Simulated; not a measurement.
A 4-atom cell of InGaP2 (R3m) from a materials database at its r2SCAN geometry. One PBEsol run serves as the base. The settings are then varied one at a time, some on purpose to values that make no sense. Doubtful ones may also carry a cap on iterations. All numbers are computed, and spin polarisation is off unless an edit sets a moment.

Base input:
```yaml
crystal:
  lattice:
    - [2.0074247516, 1.1589872207, 6.5848576661]
    - [-2.0074247516, 1.1589872207, 6.5848576661]
    - [0.0, -2.3179744415, 6.5848576661]
  atoms:
    - { symbol: In, position: [0.5005805722, 0.5005805722, 0.5005805722] }
    - { symbol: Ga, position: [0.0002204303, 0.0002204303, 0.0002204303] }
    - { symbol: P, position: [0.1193221809, 0.1193221809, 0.1193221809] }
    - { symbol: P, position: [0.6298758166, 0.6298758166, 0.6298758166] }
kpoints:
  mp_grid: { grid: [6, 6, 6] }
hamiltonian:
  xc: pbesol
scf:
  occupations: { method: fixed }
  n_extra_bands: 5
output:
  forces: true
  stress: true
  eigenvalues: true
```

Base results:
```
Basis set: ecut = 420 eV, 1781 PW (Γ), FFT grids on a1−a3, a2−a3, a3
Symmetry: 6 space group operations
Space group: R3m (ITA 160)
k-points: 32 of 216 (time reversal used)
SCF converged after 7 iterations
Free energy (F): -10749.761188 eV
Fermi energy:    6.902081 eV
--- Forces (eV/Å), atoms counted from 1 ---
  atom   1  In      0.00000      0.00000      0.00805
  atom   2  Ga      0.00000      0.00000    -0.03182
  atom   3  P       0.00000      0.00000      0.03531
  atom   4  P       0.00000      0.00000    -0.01157
--- Stress (GPa, compression-positive) ---
       -0.803199       0.000000       0.000000
        0.000000      -0.803199       0.000000
        0.000000       0.000000      -0.871990
  P = ⅓ Tr σ = -0.8261 GPa (-8.261 kbar)
```
The gap over this mesh is 0.605 eV.

Command: `dft run input.yaml --threads 4 --pin off --max-ram 4608MiB --backend cpu --events-out ev --progress --plain --runs-dir out`. It took 4 s on 4 threads of Arm Neoverse N1, on a shared host; peak host memory 0.38 GiB.

Problem. The input is altered as follows. How does the run end?
```yaml
scf:
  max_iter: 86
basis:
  ecutrho_ratio: 1
```

Solution. The free energy moves by -493 meV an atom, the mean stress by +11.44 GPa and the gap on the mesh by +0.063 eV (to 0.668). A density grid this coarse aliases the density, so the change is an error.
```
Warning: basis.ecutrho_ratio = 1 (ecutrho = 420 eV) is below the records' recommended 1680 eV
SCF converged after 7 iterations
Free energy (F): -10751.734632 eV
Fermi energy:    6.911823 eV
--- Forces (eV/Å), atoms counted from 1 ---
  atom   1  In      0.00000      0.00000    -0.00061
  atom   2  Ga      0.00000      0.00000    -0.02912
  atom   3  P       0.00000      0.00000      0.03095
  atom   4  P       0.00000      0.00000    -0.00127
--- Stress (GPa, compression-positive) ---
       10.524963       0.000000       0.000000
        0.000000      10.524963       0.000000
        0.000000       0.000000      10.795262
  P = ⅓ Tr σ = 10.6151 GPa (106.151 kbar)
```

Problem. Predict the outcome of this edit.
```yaml
scf:
  max_iter: 80
basis:
  ecutrho_ratio: 12
```

Solution. Energy, stress and gap stay within 1 meV an atom, 0.1 GPa and 0.005 eV of the base. The result hardly depends on this setting here.

Problem. These lines are set or replaced. What follows?
```yaml
scf:
  occupations: { method: methfessel_paxton, width: 0.5 }
```

Solution. The free energy moves by +1.3 meV an atom, the mean stress by -0.03 GPa and the gap on the mesh by +0.002 eV (to 0.608). The term −TS is +3.8 meV an atom, of a sign that arises since this scheme's broadening is partly negative. The width begins to be felt.
```
SCF converged after 8 iterations
Free energy (F): -10749.755858 eV
Internal energy: -10749.771253 eV  (E = F + TS)
E sigma→0 (E₀):  -10749.759707 eV
Entropy (-TS):   0.015395 eV (3.849 meV/atom)
Fermi energy:    7.008569 eV
--- Forces (eV/Å), atoms counted from 1 ---
  atom   1  In      0.00000      0.00000      0.01810
  atom   2  Ga      0.00000      0.00000    -0.02423
  atom   3  P       0.00000      0.00000      0.02865
  atom   4  P       0.00000      0.00000    -0.02249
--- Stress (GPa, compression-positive) ---
       -0.848585       0.000000       0.000000
        0.000000      -0.848585       0.000000
        0.000000       0.000000      -0.864822
  P = ⅓ Tr σ = -0.8540 GPa (-8.540 kbar)
```

Problem. The input is altered as follows. How does the run end?
```yaml
basis:
  xc_grid: 1
```

Solution. Energy, stress and gap stay within 1 meV an atom, 0.1 GPa and 0.005 eV of the base. The result hardly depends on this setting here.

Problem. What happens with this change?
```yaml
kpoints:
  mp_grid: { grid: [6, 6, 6], shift: [0, 0, 0.5] }
```

Solution. The free energy moves by -5.2 meV an atom, the mean stress by +0.01 GPa and the gap on the mesh by +0.732 eV (to 1.337). The mesh breaks the crystal's symmetry, so the stress, and any force that symmetry no longer fixes, lose it too. The gap changes mostly because other points are sampled; a mesh that misses a band edge overestimates it.
```
Warning: crystal.symmetry: narrowed to the stabiliser of the k-point mesh — unitary ops 6 → 2 […]
Symmetry: 2 space group operations
k-points: 63 of 216 (time reversal used)
SCF converged after 8 iterations
Free energy (F): -10749.782075 eV
Fermi energy:    6.821212 eV
--- Forces (eV/Å), atoms counted from 1 ---
  atom   1  In      0.00000    -0.00082      0.01139
  atom   2  Ga      0.00000      0.00290    -0.03032
  atom   3  P       0.00000      0.00115      0.03501
  atom   4  P       0.00000    -0.00322    -0.01606
--- Stress (GPa, compression-positive) ---
       -0.759306       0.000000       0.000000
        0.000000      -0.938887       0.028371
        0.000000       0.028371      -0.759840
  P = ⅓ Tr σ = -0.8193 GPa (-8.193 kbar)
```

Spin-orbit coupling is left out, which matters wherever the heavy atoms make up the band edges.
